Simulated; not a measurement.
# TeO2: relaxing cell and atoms and phonons, part 2 of 2

The task, for TeO2: 2 runs in a chain (relaxing cell and atoms and phonons).

DFT LDA, scalar-relativistic, plane waves, PAW. Earlier steps stand in the parts before.

### 3 Phonons

It takes the final geometry of step 2.

The input, input.yaml:

```yaml
crystal:
  lattice:
    - [4.743020449, 0.0, 0.0]
    - [0.0, 4.743020449, 0.0]
    - [0.0, 0.0, 7.3725985914]
  atoms:
    - { symbol: Te, position: [0.0128915233, 0.0128915233, 0.0] }
    - { symbol: Te, position: [0.4871084767, 0.5128915233, 0.25] }
    - { symbol: Te, position: [0.9871084767, 0.9871084767, 0.5] }
    - { symbol: Te, position: [0.5128915233, 0.4871084767, 0.75] }
    - { symbol: O, position: [0.1396418868, 0.2481376306, 0.1935869117] }
    - { symbol: O, position: [0.2518623694, 0.6396418868, 0.4435869117] }
    - { symbol: O, position: [0.8603581132, 0.7518623694, 0.6935869117] }
    - { symbol: O, position: [0.7481376306, 0.3603581132, 0.9435869117] }
    - { symbol: O, position: [0.6396418868, 0.2518623694, 0.5564130883] }
    - { symbol: O, position: [0.7518623694, 0.8603581132, 0.3064130883] }
    - { symbol: O, position: [0.3603581132, 0.7481376306, 0.0564130883] }
    - { symbol: O, position: [0.2481376306, 0.1396418868, 0.8064130883] }
scf:
  occupations: { method: fixed }
output:
  eigenvalues: true
hamiltonian:
  xc: lda
phonons:
  method: dfpt
  eigenvectors: true
  dielectric: true
  rigid_motions: translations
kpoints:
  mp_grid: { grid: [6, 6, 4] }
```

Run with:

```console
$ dft run input.yaml --threads 8 --pin off --max-ram 24576MiB --backend cpu --events-out ev --progress --plain --runs-dir out
```

Log:

```text
Warning: RAYON_NUM_THREADS=8 ignored (pool sized by the plan → 8); use --threads N
Engine: dft, x86_64-unknown-linux-gnu
Pseudopotentials: kind: paw
Pseudopotential: Te, paw, valence charge 16, recommended cutoff 420 eV (normal), Te.paw
Pseudopotential: O, paw, valence charge 6, recommended cutoff 420 eV (normal), O.paw
Functional definition: SPW92
  exchange = slater_x
  correlation = pw_c
Crystal: 12 atoms, lattice volume = 165.856 Å³
Basis set: ecut = 420 eV, 3241 PW (Γ), exchange–correlation on 64×64×120 points (8 copies of the dense FFT grid, shifted against one another)
Bands: 68, of which v1, the nominal top of the filled ones, is band 56 counted from 1 (55 counted from 0)
Symmetry: 8 space group operations
k-points: 76 of 144 (irreducible under 1 space group operation, time reversal used)
Non-local potential: Te, projectors of the file, l = 0: 2, l = 1: 2, l = 2: 2, l = 3: 2
Non-local potential: O, projectors of the file, l = 0: 2, l = 1: 2, l = 2: 1
PAW form: soft (Blöchl's): semilocal exchange-correlation on the pseudo side does not see the compensation charge
PAW frozen core: Te, regenerated for the run's functional, and the local potential with it (the file was generated under x = pbe(κ = 0.804, μ = 0.2195149727645171), c = pbe(β = 0.06672455060314922))
PAW frozen core: O, regenerated for the run's functional, and the local potential with it (the file was generated under x = pbe(κ = 0.804, μ = 0.2195149727645171), c = pbe(β = 0.06672455060314922))
PAW one-centre angular grid: Te, 590 points (default); XC on 64 Gauss nodes
PAW one-centre angular grid: O, 110 points (default); XC on 64 Gauss nodes
Initial density: superposition of atomic densities (neutral atoms: chi_scale 0, normalization atom), corrected by the library's trained network
Initial wavefunctions: pseudopotential atomic-orbital guess
Functional: x = slater, c = lda
SCF iter   1: F=—  HF=-31743.224409 eV  |F-HF|=—  |Δ(HF+E_count)|=         —  Δρ=1.54e-2  dr2=3.53e-1  ethr=1.77e-3  ⟨swp⟩=4.8  Hψ=19445  notcnv=0  defer=737
preconditioner: auto → Resta (q_TF=auto, 2.555 Å⁻¹)  ε∞=4.8  [insulator: Δε(μ)=2.921 eV  Ē_g=12.499 eV  n_scr=44 (ndim 8)  ℏωp=24.5 eV  f_vac=0.038  ε∞_Penn≈4.8]
SCF iter   2: F=—  HF=-31743.132737 eV  |F-HF|=—  |Δ(HF+E_count)|=   9.17e-2  Δρ=3.98e-3  dr2=9.80e-3  ethr=3.15e-4  ⟨swp⟩=2.0  Hψ=7516  notcnv=0  defer=745
SCF iter   3: F=—  HF=-31743.130707 eV  |F-HF|=—  |Δ(HF+E_count)|=   2.03e-3  Δρ=1.89e-3  dr2=3.30e-3  ethr=8.75e-6  ⟨swp⟩=3.0  Hψ=9072  notcnv=0  defer=751
SCF iter   4: F=—  HF=-31743.130269 eV  |F-HF|=—  |Δ(HF+E_count)|=   4.37e-4  Δρ=8.45e-4  dr2=7.77e-4  ethr=2.95e-6  ⟨swp⟩=1.0  Hψ=4655  notcnv=0  defer=747
SCF iter   5: F=—  HF=-31743.130065 eV  |F-HF|=—  |Δ(HF+E_count)|=   2.05e-4  Δρ=1.91e-4  dr2=5.92e-5  ethr=6.94e-7  ⟨swp⟩=2.0  Hψ=8911  notcnv=0  defer=693
SCF iter   6: F=—  HF=-31743.130056 eV  |F-HF|=—  |Δ(HF+E_count)|=   8.26e-6  Δρ=2.81e-5  dr2=1.09e-6  ethr=5.28e-8  ⟨swp⟩=3.0  Hψ=9242  notcnv=0  defer=640
SCF iter   7: F=—  HF=-31743.130052 eV  |F-HF|=—  |Δ(HF+E_count)|=   4.67e-6  Δρ=4.27e-6  dr2=2.76e-8  ethr=9.72e-10  ⟨swp⟩=2.5  Hψ=8399  notcnv=0  defer=569
SCF iter   8: F=—  HF=-31743.130052 eV  |F-HF|=—  |Δ(HF+E_count)|=  1.67e-10  Δρ=1.06e-6  dr2=1.62e-9  ethr=2.47e-11  ⟨swp⟩=2.0  Hψ=8567  notcnv=0  defer=570
SCF iter   9: F=—  HF=-31743.130052 eV  |F-HF|=—  |Δ(HF+E_count)|=  4.40e-10  Δρ=2.81e-7  dr2=1.17e-10  ethr=1.45e-12  ⟨swp⟩=2.0  Hψ=8911  notcnv=0  defer=570
SCF iter  10: F=-31743.130052 eV  HF=-31743.130052 eV  |F-HF|=3.64e-12  |Δ(HF+E_count)|=  1.09e-11  Δρ=6.45e-8  dr2=4.57e-12  ethr=1.00e-12  ⟨swp⟩=13.3  Hψ=30948  notcnv=0
SCF 1 converged in 10 iterations: F = -31743.130052 eV  dr2 = 4.57e-12
DFPT response loops at Γ: preconditioner auto → Resta (q_TF=auto, 2.555 Å⁻¹)  ε∞=4.4 (no band partly filled); β = 1.00, the filter's whole step (`scf.mixing.beta` (0.50) is not read by the response loops at its default; to damp them type it under 1.00, their step now; it binds the ground state too); Broyden in place of MSR1
── the response to a field inside a basis, on 6×6×4 k-points: an SCF that follows is theirs, and a resumed run solves both again ──
Bands: 57, of which v1, the nominal top of the filled ones, is band 56 counted from 1 (55 counted from 0)
k-points: 12 of 144 (time reversal used)
Initial density: handed on by an earlier stage of this run
Initial wavefunctions: pseudopotential atomic-orbital guess (no wavefunctions were taken with the density)
Eigensolver: Dense (12 Hₖ)
SCF iter   1: F=—  HF=-31742.841973 eV  |F-HF|=—  |Δ(HF+E_count)|=         —  Δρ=6.36e-4  dr2=1.95e-4  ethr=1.00e-1
preconditioner: auto → Resta (q_TF=auto, 2.555 Å⁻¹)  ε∞=6.6  [insulator: Δε(μ)=2.954 eV  Ē_g=10.352 eV  n_scr=44 (ndim 8)  ℏωp=24.5 eV  f_vac=0.028  ε∞_Penn≈6.6]
SCF iter   2: F=—  HF=-31742.841965 eV  |F-HF|=—  |Δ(HF+E_count)|=   8.35e-6  Δρ=2.89e-4  dr2=4.96e-5  ethr=1.74e-7
SCF iter   3: F=—  HF=-31742.841974 eV  |F-HF|=—  |Δ(HF+E_count)|=   9.42e-6  Δρ=1.18e-4  dr2=8.92e-6  ethr=4.43e-8
SCF iter   4: F=—  HF=-31742.841975 eV  |F-HF|=—  |Δ(HF+E_count)|=   7.31e-7  Δρ=1.93e-5  dr2=7.69e-7  ethr=7.97e-9
SCF iter   5: F=-31742.841975 eV  HF=-31742.841975 eV  |F-HF|=7.44e-9  |Δ(HF+E_count)|=   1.73e-8  Δρ=6.18e-6  dr2=5.00e-8  ethr=6.87e-10
SCF 1 converged in 5 iterations: F = -31742.841975 eV  dr2 = 5.00e-8
DFPT response loops at Γ: preconditioner auto → Resta (q_TF=auto, 2.555 Å⁻¹)  ε∞=4.5 (no band partly filled); β = 1.00, the filter's whole step (`scf.mixing.beta` (0.50) is not read by the response loops at its default; to damp them type it under 1.00, their step now; it binds the ground state too); Broyden in place of MSR1
SCF converged after 10 iterations
Free energy (F): -31743.130052 eV
Harris-Foulkes:  -31743.130052 eV  (|F-HF|=3.64e-12)
Internal energy: -31743.130052 eV  (E = F + TS)
E sigma→0 (E₀):  -31743.130052 eV
Fermi energy:    8.753751 eV
--- Per-component energies (eV) ---
  E_band       = -1013.839715
  E_kinetic    = 2129.154459
  E_local      = -7171.385550  (includes V_loc(G=0)·N_el)
  E_nonlocal   = -819.649229
  E_hartree    = 3919.626383
  E_xc         = -1076.281967
  E_vxc        = -1166.585117  (∫ρ·V_xc dr)
  E_paw        = -19217.883052  (= ΣΔE_a)
  E_vpaw       = -1824.646311  (= ΣTr[D̂ρ^β])
  E_aug_tail   = 0.019180  (compensation charges beyond the density's cutoff)
  E_ewald      = -9510.220292
  E_core_change = 3.490017  (= ΣΔE_core)
  E_smearing   = -0.000000  (= −TS)
  E_closure    = 0.000000  (closes the sum)
  Σ components = -31743.130052   (vs F -31743.130052, Δ=0.00e0)
--- Band table (eV; the first three rows and the last of 76) ---
  k-point 0: bands = ["-28.5148", "-28.4950", "-28.4950", "-28.4933", "-28.4590", "-28.4581", "-28.4555", "-28.4555", "-28.4196", "-28.4192", "-28.4116", "-28.4116", "-28.3589", "-28.3554", "-28.3554", "-28.3532", "-28.3243", "-28.3138", "-28.3138", "-28.3122", "-11.1489", "-9.8119", "-9.8119", "-8.4391", "-8.4391", "-8.3765", "-8.3480", "-8.2255", "-3.1845", "-1.8272", "-1.8272", "1.8919", "2.4607", "3.2234", "3.4649", "3.4649", "3.7316", "3.8551", "4.2187", "4.2187", "5.3872", "5.4864", "5.5764", "5.5764", "5.8821", "6.5881", "6.5881", "6.7266", "6.9172", "7.2205", "7.4383", "7.4383", "7.6527", "7.6527", "8.0196", "8.2733", "11.9770", "13.0504", "13.0504", "13.5369", "14.2009", "14.2009", "14.5217", "15.0410", "15.3010", "15.3010", "15.8191", "16.5878"]
[... 3 lines left out ...]
--- Phonons (Γ-DFPT): 5 representative perturbations + reference, on 76 of 144 k-points (Σ response iterations 20) ---
  k mesh reduced under 1 symmetry operation, with k and −k counted as one. Each operation leaves every solved perturbation unchanged. A smaller set is not considered because the run solves the response to a homogeneous field
  ASR residual: 4.423e-5 → 0.000e0 eV/Å²; symmetrization residual: 3.402e-6 eV/Å²
  ASR residual per site (eV/Å²): 1.25e-5 1.25e-5 1.25e-5 1.25e-5 4.42e-5 4.42e-5 4.42e-5 4.42e-5 4.42e-5 4.42e-5 4.42e-5 4.42e-5
  Γ frequencies (cm⁻¹): 0.00 0.00 0.00 64.99 96.99 130.69 130.69 133.18 144.68 146.12 172.89 177.43 177.43 212.33 212.33 220.59 228.30 268.83 274.15 284.93 284.93 297.56 328.50 328.50 335.17 335.17 386.37 409.42 532.39 535.37 602.00 602.00 605.62 716.90 716.90 727.69
  ε∞ (high-frequency dielectric tensor):
        5.880097     0.000000     0.000000
        0.000000     5.880097    -0.000000
        0.000000    -0.000000     6.771075
  ε⁰ (static dielectric tensor: ions relaxed, cell fixed):
       26.501311     0.000000     0.000000
        0.000000    26.501311     0.000000
        0.000000     0.000000    27.929504
  ε⁰ − ε∞ (ionic part):
       20.621214     0.000000     0.000000
        0.000000    20.621214     0.000000
        0.000000     0.000000    21.158428
  softest optical mode at Γ: 64.99 cm⁻¹; the repairs (sum rule, projections) moved no ω² at Γ by more than (1.78 cm⁻¹)²
  Born effective charges Z* (e; rows j = field, columns β = displacement):
    site 0:
         5.05647   -1.58212    0.15992
        -1.58212    5.05647   -0.15992
         0.63285   -0.63285    5.80540
    site 1:
         5.05647    1.58212    0.15992
         1.58212    5.05647    0.15992
         0.63285    0.63285    5.80540
    site 2:
         5.05647   -1.58212   -0.15992
        -1.58212    5.05647    0.15992
        -0.63285    0.63285    5.80540
    site 3:
         5.05647    1.58212   -0.15992
         1.58212    5.05647   -0.15992
        -0.63285   -0.63285    5.80540
    site 4:
        -2.38428   -1.01496   -0.38365
        -1.68708   -2.67219   -0.70874
        -1.11547   -1.02683   -2.90270
    site 5:
        -2.67219    1.68708    0.70874
         1.01496   -2.38428   -0.38365
         1.02683   -1.11547   -2.90270
    site 6:
        -2.38428   -1.01496    0.38365
        -1.68708   -2.67219    0.70874
         1.11547    1.02683   -2.90270
    site 7:
        -2.67219    1.68708   -0.70874
         1.01496   -2.38428    0.38365
        -1.02683    1.11547   -2.90270
    site 8:
        -2.38428    1.01496    0.38365
         1.68708   -2.67219   -0.70874
         1.11547   -1.02683   -2.90270
    site 9:
        -2.67219   -1.68708   -0.70874
        -1.01496   -2.38428   -0.38365
        -1.02683   -1.11547   -2.90270
    site 10:
        -2.38428    1.01496   -0.38365
         1.68708   -2.67219    0.70874
        -1.11547    1.02683   -2.90270
    site 11:
        -2.67219   -1.68708    0.70874
        -1.01496   -2.38428    0.38365
         1.02683    1.11547   -2.90270
  Z* charge neutrality: 6.053e-3 e pre-enforcement
  solved inside a basis spanned on kpoints, on 6×6×4 k-points, its susceptibility summed on 10×10×6: ε∞ is read to err by 3.1e-2, Z* by 2.2e-2 e (field_mesh: kpoints solves on kpoints); Z* is corrected for what the basis lacks
  optical modes at Γ without the LO–TO term, one row a degenerate level:
      ω (cm⁻¹)  modes    IR ((D/Å)²/amu)
         64.99      1             0.0000
         96.99      1             6.7823
        130.69      2             1.7556
        133.18      1             0.0000
        144.68      1             0.0000
        146.12      1             0.0000
        172.89      1             0.0000
        177.43      2            45.4942
        212.33      2            24.9274
        220.59      1             0.0000
        228.30      1             0.0000
        268.83      1             6.4388
        274.15      1             0.0000
        284.93      2            67.4618
        297.56      1            46.0161
        328.50      2             0.1808
        335.17      2             1.7013
        386.37      1             0.0000
        409.42      1             0.0000
        532.39      1            89.4335
        535.37      1             0.0000
        602.00      2            80.3202
        605.62      1             0.0000
        716.90      2            18.9648
        727.69      1             0.0000
  optical modes at Γ + LO–TO along q̂ = [1.0000, 0.0000, 0.0000]:
      ω (cm⁻¹)  modes    IR ((D/Å)²/amu)
         64.99      1             0.0000
         96.99      1             6.7823
        130.69      1             0.8778
        131.74      1             0.0178
        133.18      1             0.0000
        144.68      1             0.0000
        146.12      1             0.0000
        172.89      1             0.0000
        177.43      1            22.7471
        196.16      1             0.2711
        212.33      1            12.4637
        220.59      1             0.0000
        228.30      1             0.0000
        238.04      1             1.1225
        268.83      1             6.4388
        274.15      1             0.0000
        284.93      1            33.7309
        297.56      1            46.0161
        328.35      1             0.0209
        328.50      1             0.0904
        333.88      1             0.1773
        335.17      1             0.8506
        386.37      1             0.0000
        408.06      1            25.4761
        409.42      1             0.0000
        532.39      1            89.4335
        535.37      1             0.0000
        602.00      1            40.1601
        605.62      1             0.0000
        674.04      1            26.5457
        716.90      1             9.4824
        727.69      1             0.0000
        762.98      1            66.7717
  optical modes at Γ + LO–TO along q̂ = [0.0000, 1.0000, 0.0000]:
      ω (cm⁻¹)  modes    IR ((D/Å)²/amu)
         64.99      1             0.0000
         96.99      1             6.7823
        130.69      1             0.8778
        131.74      1             0.0178
        133.18      1             0.0000
        144.68      1             0.0000
        146.12      1             0.0000
        172.89      1             0.0000
        177.43      1            22.7471
        196.16      1             0.2711
        212.33      1            12.4637
        220.59      1             0.0000
        228.30      1             0.0000
        238.04      1             1.1225
        268.83      1             6.4388
        274.15      1             0.0000
        284.93      1            33.7309
        297.56      1            46.0161
        328.35      1             0.0209
        328.50      1             0.0904
        333.88      1             0.1773
        335.17      1             0.8506
        386.37      1             0.0000
        408.06      1            25.4761
        409.42      1             0.0000
        532.39      1            89.4335
        535.37      1             0.0000
        602.00      1            40.1601
        605.62      1             0.0000
        674.04      1            26.5457
        716.90      1             9.4824
        727.69      1             0.0000
        762.98      1            66.7717
  optical modes at Γ + LO–TO along q̂ = [0.0000, 0.0000, 1.0000]:
      ω (cm⁻¹)  modes    IR ((D/Å)²/amu)
         64.99      1             0.0000
        117.01      1             0.7282
        130.69      2             1.7556
        133.18      1             0.0000
        144.68      1             0.0000
        146.12      1             0.0000
        172.89      1             0.0000
        177.43      2            45.4942
        212.33      2            24.9274
        220.59      1             0.0000
        228.30      1             0.0000
        271.82      1             0.1031
        274.15      1             0.0000
        284.93      2            67.4618
        328.50      2             0.1808
        335.17      2             1.7013
        368.33      1            10.3285
        386.37      1             0.0000
        409.42      1             0.0000
        535.37      1             0.0000
        602.00      2            80.3202
        605.62      1             0.0000
        716.08      1           137.5109
        716.90      2            18.9648
        727.69      1             0.0000
```

Run time: 2 min. Hardware: 8 threads of Intel Xeon Platinum 8488C (Sapphire Rapids), shared host; peak memory 3.8 GiB.

Optical levels at the zone centre, without the three acoustic modes and without the macroscopic field of LO modes (i: imaginary):

```
cm⁻¹    THz  modes  IR intensity ((D/Å)²/amu)
  65   1.95      1                       0.00
  97   2.91      1                       6.78
 131   3.92      2                       1.76
 133   3.99      1                       0.00
 145   4.34      1                       0.00
 146   4.38      1                       0.00
 173   5.18      1                       0.00
 177   5.32      2                      45.49
 212   6.37      2                      24.93
 221   6.61      1                       0.00
 228   6.84      1                       0.00
 269   8.06      1                       6.44
 274   8.22      1                       0.00
 285   8.54      2                      67.46
 298   8.92      1                      46.02
 328   9.85      2                       0.18
 335  10.05      2                       1.70
 386  11.58      1                       0.00
 409  12.27      1                       0.00
 532  15.96      1                      89.43
 535  16.05      1                       0.00
 602  18.05      2                      80.32
 606  18.16      1                       0.00
 717  21.49      2                      18.96
 728  21.82      1                       0.00
```

Displacements in the lowest optical mode (65 cm⁻¹), eigenvector over the root of the mass, scaled so that the longest move is 1.

```
atom      x      y      z
 Te1   0.22  -0.22  -0.36
 Te2  -0.22  -0.22   0.36
 Te3  -0.22   0.22  -0.36
 Te4   0.22   0.22   0.36
  O5   0.32  -0.92   0.22
  O6  -0.92  -0.32  -0.22
  O7  -0.32   0.92   0.22
  O8   0.92   0.32  -0.22
  O9   0.32   0.92  -0.22
 O10  -0.92   0.32   0.22
 O11  -0.32  -0.92  -0.22
 O12   0.92  -0.32   0.22
```

Displacements in the highest mode (728 cm⁻¹), eigenvector over the root of the mass, scaled so that the longest move is 1.

```
atom      x      y      z
 Te1   0.08   0.08   0.00
 Te2   0.08  -0.08   0.00
 Te3  -0.08  -0.08   0.00
 Te4  -0.08   0.08   0.00
  O5  -0.54  -0.65  -0.54
  O6  -0.65   0.54   0.54
  O7   0.54   0.65  -0.54
  O8   0.65  -0.54   0.54
  O9   0.54  -0.65  -0.54
 O10   0.65   0.54   0.54
 O11  -0.54   0.65  -0.54
 O12  -0.65  -0.54   0.54
```

Diagonal Born charges in e, distinct sites:

```
atom   Z*xx   Z*yy   Z*zz   mean
 Te1   5.06   5.06   5.81   5.31
  O5  -2.38  -2.67  -2.90  -2.65
```

Each polar mode adds Δε = (4.92064×10⁷/V)·S/ν² along z (S its oscillator strength in e²/amu, ν in cm⁻¹, V = 165.86 Å³):

```
ν (cm⁻¹)    S_zz    Δε
    97.0  0.2940  9.27
   268.8  0.2791  1.15
   297.6  1.9946  6.68
   532.4  3.8765  4.06
```

The sum is 21.16; with ε∞,zz = 6.77 that makes 27.93, and the run's static tensor has 27.93.

For a wave vector along z the longitudinal modes lie at 117, 272, 368, 716 cm⁻¹. The Lyddane–Sachs–Teller product Π(ν_LO/ν_TO)² = 4.12 matches ε0/ε∞ = 4.12.

### 4 Summary of results

What follows sums up all 2 parts.

```
step  volume (Å³/atom)  pressure (GPa)  energy (eV)  gap on the mesh (eV)  time
   2             13.82             0.0   -31743.130                  3.04  52 s
```

| quantity | value |
| --- | --- |
| relaxed cell, step 2 | a = 4.743 Å, b = 4.743 Å, c = 7.373 Å, α = 90.00°, β = 90.00°, γ = 90.00° |
| optical modes at Γ (without the LO field) | 65 to 728 cm⁻¹ |
| ε∞, principal values | 5.88, 5.88, 6.77 |
| ε0 with the ions free | 26.5, 26.5, 27.9 |
| mean Born charges | Te +5.31, O -2.65 e |
| LO modes for q along z | 117, 272, 368, 716 cm⁻¹ |

No zone-centre mode is imaginary. That tests stability at Γ alone. The ions give 77 % of the static dielectric constant. Against the measured lattice constant a of TeO2, 4.8107 Å (powder; “Low-temperature aqueous solution growth of the acousto-optic TeO2 single crystals”, 2024, arxiv:2403.00495), the calculated 4.743 Å is off by -1.4 %. Measured lattice constant c of TeO2: 7.6126 Å (powder; “Low-temperature aqueous solution growth of the acousto-optic TeO2 single crystals”, 2024, arxiv:2403.00495). This calculation gives 7.373 Å (-3.2 %). That is the cell relaxed with LDA, without thermal expansion or zero-point motion. These runs have no spin-orbit coupling; with Te it would split and shift bands.

The gaps are Kohn-Sham values of a semilocal functional, not quasiparticle or optical gaps. Such gaps usually fall short of the measured ones; spin-orbit coupling, left out here, narrows gaps with Te, so the two errors partly cancel.
